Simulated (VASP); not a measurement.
# MgTe: molecular dynamics with a thermostat

MgTe, F-43m (no. 216), 8 atoms in the cell. PBE, molecular dynamics; PAW potentials Te, Mg (PBE set).

Ensemble: Nose-Hoover; Target temperature (K): 1600.

## Input

INCAR:
```
SYSTEM = MgTe
ALGO = Normal
EDIFF = 1E-6
ENCUT = 200
GGA = PE
IBRION = 0
ISIF = 2
ISMEAR = 0
ISYM = 0
KPAR = 2
LASPH = .TRUE.
LCHARG = .FALSE.
LREAL = Auto
LWAVE = .FALSE.
MDALGO = 2
NELM = 60
NELMIN = 4
NSW = 60
POTIM = 2.0
PREC = Normal
RANDOM_SEED = 778368 0 0
SIGMA = 0.05
SMASS = 0
TEBEG = 1600
```

KPOINTS:
```
k-points
0
Monkhorst-Pack
  2 2 2
```

POSCAR:
```
MgTe
1.0
    6.4639976478      0.0000000000      0.0000000000
    0.0000000000      6.4639976478      0.0000000000
    0.0000000000      0.0000000000      6.4639976478
Te Mg
4 4
Direct
    0.2500000000      0.2500000000      0.7500000000
    0.2500000000      0.7500000000      0.2500000000
    0.7500000000      0.2500000000      0.2500000000
    0.7500000000      0.7500000000      0.7500000000
    0.0000000000      0.0000000000      0.0000000000
    0.0000000000      0.5000000000      0.5000000000
    0.5000000000      0.0000000000      0.5000000000
    0.5000000000      0.5000000000      0.0000000000
```

Commands:
```
cat potpaw_PBE.64/Te/POTCAR potpaw_PBE.64/Mg/POTCAR > POTCAR
mpirun -np 2 vasp_std > vasp.out
```

## Result

- Mean temperature (K): 1457
- Rise of the mean potential energy above the start (meV/atom): 123.3
- Electronic steps per ionic step after the first: 4.2

Course of the run:

| Time (fs) | Temperature (K) | Potential energy less the first (meV/atom) |
|---|---|---|
| 2 | 1600 | 0.0 |
| 12 | 1475 | 14.8 |
| 20 | 1283 | 42.1 |
| 30 | 1165 | 76.8 |
| 38 | 1334 | 91.1 |
| 48 | 1910 | 93.2 |
| 56 | 2349 | 97.5 |
| 66 | 2244 | 117.8 |
| 74 | 1736 | 141.5 |
| 84 | 1154 | 170.8 |
| 92 | 900 | 191.2 |
| 102 | 839 | 212.7 |
| 110 | 1000 | 228.5 |
| 120 | 1547 | 251.9 |

REPORT:
```
MDALGO =   2
               SCALING =       0
                 CNEXP =     9.000   14.000
           RANDOM_SEED =            778368                0                0

   original number of atomic DOF:         21
   number of independent constraints:      0
   number of active DOF:                  21

========================================
         MD step No.       1
========================================

  Atomic velocities initialized by STEP_tb

  >Energies
                    E_tot             E_pot             E_kin               EPS                ES
   e_b>   -0.24042372E+02   -0.25490092E+02    0.14477207E+01    0.00000000E+00    0.00000000E+00

  >Temperature
               T_sim     T_inst
   tmprt>   1600.000   1600.000

  >Thermostat:
           s(n+1) sdot(n+1)      s(n)   sdot(n)        Qs
   s_b>  -0.00000  -0.00000   0.00000   0.00000   0.21678

           RANDOM_SEED =            778368               48                0

[... steps left out ...]

========================================
         MD step No.      60
========================================

  >Energies
                    E_tot             E_pot             E_kin               EPS                ES
   e_b>   -0.24040111E+02   -0.23474824E+02    0.13994706E+01    0.50726247E+00   -0.24720203E+01

  >Temperature
               T_sim     T_inst
   tmprt>   1600.000   1546.675

  >Thermostat:
           s(n+1) sdot(n+1)      s(n)   sdot(n)        Qs
   s_b>  -0.91941  -0.06556  -0.85376  -0.06575   0.21678

           RANDOM_SEED =            778368               48                0
```

OSZICAR:
```
N       E                     dE             d eps       ncg     rms          rms(c)
DAV:   1     0.805811550590E+02    0.80581E+02   -0.64692E+03   168   0.540E+02
DAV:   2    -0.192166011032E+02   -0.99798E+02   -0.96230E+02   233   0.117E+02
DAV:   3    -0.261363999514E+02   -0.69198E+01   -0.68998E+01   203   0.347E+01
DAV:   4    -0.262866032866E+02   -0.15020E+00   -0.15019E+00   222   0.632E+00
DAV:   5    -0.262884310311E+02   -0.18277E-02   -0.18277E-02   208   0.607E-01    0.639E+00
DAV:   6    -0.255775030926E+02    0.71093E+00   -0.12591E+00   168   0.400E+00    0.452E+00
DAV:   7    -0.254782101175E+02    0.99293E-01   -0.84215E-01   188   0.340E+00    0.192E+00
DAV:   8    -0.254888805384E+02   -0.10670E-01   -0.39085E-02   168   0.882E-01    0.263E-01
DAV:   9    -0.254894902277E+02   -0.60969E-03   -0.88771E-04   208   0.161E-01    0.101E-01
DAV:  10    -0.254900463486E+02   -0.55612E-03   -0.60221E-04   168   0.122E-01    0.222E-02
DAV:  11    -0.254900856691E+02   -0.39321E-04   -0.61013E-05   208   0.315E-02    0.360E-02
DAV:  12    -0.254900919012E+02   -0.62321E-05   -0.31661E-05   168   0.248E-02    0.646E-03
[... left out ...]
     58 T=  1275. E= -.24040629E+02 F= -.23557619E+02 E0= -.23557619E+02  EK= 0.11540E+01 SP= -.21E+01 SK= 0.46E+00
     59 T=  1402. E= -.24040320E+02 F= -.23517929E+02 E0= -.23517929E+02  EK= 0.12686E+01 SP= -.23E+01 SK= 0.49E+00
[... last step whole ...]
       N       E                     dE             d eps       ncg     rms          rms(c)
DAV:   1    -0.234748226799E+02    0.43106E-01   -0.62644E-07    84   0.919E-01    0.360E-03
DAV:   2    -0.234748240559E+02   -0.13760E-05   -0.99900E-06   168   0.190E-02    0.183E-03
DAV:   3    -0.234748240909E+02   -0.35010E-07   -0.70592E-08   114   0.183E-03    0.133E-03
DAV:   4    -0.234748241616E+02   -0.70745E-07   -0.42499E-08    84   0.118E-03
     60 T=  1547. E= -.24040111E+02 F= -.23474824E+02 E0= -.23474824E+02  EK= 0.13995E+01 SP= -.25E+01 SK= 0.51E+00
```

Limits: 120 fs of 8 atoms are too short for converged averages.

VASP 6.6.1 took 226 s on 2 cores (Intel Xeon Platinum 8259CL @ 2.50GHz (Skylake/Cascade Lake)), a shared host.
